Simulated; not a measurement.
**GdP: the effect of functional**

The system is GdP.

```xyz
2
Lattice="0.0000 2.8699 2.8699 2.8699 0.0000 2.8699 2.8699 2.8699 0.0000" Properties=species:S:1:pos:R:3 pbc="T T T"
Gd    0.0000    0.0000    0.0000
P     2.8699    2.8699    2.8699
```

The cell comes from a database or a generator and needn't be the stable form of this composition.

Alike in all runs:

* Program: an electronic-structure code
* Task: band structure
* Potentials or basis: all-electron LAPW, scalar-relativistic
* Basis error allowed: 0.001 eV/atom
* k mesh: 8 × 8 × 8
* Occupations: fermi-dirac, width 0.05 eV
* Spin: collinear spin, ferromagnetic start
* Starting moments: [7.0, 0.0] μB

```csv
functional,cutoff,pressure (GPa),moment (μB)
PBEsol,189 eV (chosen from the basis error),-3.6,6.98
LDA,190 eV (chosen from the basis error),?,?
r2SCAN,189 eV (chosen from the basis error),0.1,7.00
```

What does the run with functional LDA give?

Pressure -5.7 GPa; moment 6.98 μB.

Caveats: an open f shell can end in a state above the lowest; a cell with one magnetic atom can't hold antiferromagnetic order, which such compounds often take.

Wall time of the runs with 2 atoms in the input: LDA band structure, 13 s; PBEsol band structure, 14 s; r2SCAN band structure, 25 s. They ran on 2 threads of Arm Neoverse V2. This isn't a like-for-like benchmark. The hosts were shared, so the times are rough. The program was a development build.
